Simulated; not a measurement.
**ScGa3: a prediction, then the measurements**

These are results of DFT PBE, scalar-relativistic, plane waves, PAW, not measurements.

Plane waves to 420 eV, a k mesh through Γ of 10×10×10 on the computed 4-atom cell and Gaussian smearing (0.10 eV); no spin polarisation.

Relaxed structure, symmetry kept:

```cif
data_structure
_symmetry_space_group_name_H-M 'Pm-3m'
_symmetry_Int_Tables_number 221
_cell_length_a 4.1204
_cell_length_b 4.1204
_cell_length_c 4.1204
_cell_angle_alpha 90.000
_cell_angle_beta 90.000
_cell_angle_gamma 90.000
_cell_volume 69.95
loop_
_atom_site_label
_atom_site_type_symbol
_atom_site_symmetry_multiplicity
_atom_site_Wyckoff_symbol
_atom_site_fract_x
_atom_site_fract_y
_atom_site_fract_z
_atom_site_occupancy
Sc1 Sc 1 a 0.00000 0.00000 0.00000 1
Ga1 Ga 3 c 0.00000 0.50000 0.50000 1
```

```json
{
  "Space group": "Pm-3m (No. 221)",
  "Volume per atom": "17.49 Å³",
  "Formation energy from the elements' standard states (uncorrected)": "-0.495 eV/atom",
  "Kohn–Sham band gap": "none (metal)",
  "Density of states at the Fermi level": "2.03 states/eV per cell",
  "Löwdin character within 0.5 eV of the Fermi level": "Ga 4p 43 %, Sc 3d 36 %, Ga 4s 17 %",
  "Bulk modulus": "73 GPa",
  "Its pressure derivative": "4.6",
  "Bader charges (e)": "Sc (1 in the cell) 1.31, Ga (3 in the cell) -0.44"
}
```

**What was measured.**

“Type-I superconductivity in ScGa3 and LuGa3 single crystals”, 2012, arxiv:1205.6836 reports, for a powder of ScGa3: lattice constant a 4.0919 Å.

Measured lattice constant a of ScGa3: 4.0919 Å (powder; the paper above). This calculation gives 4.120 Å (+0.7 %). The calculation is for 0 K without zero-point motion.

Cost: 9 runs of about 1.4 core-minutes in all, on Intel Xeon Platinum 8375C (Ice Lake) (shared hosts).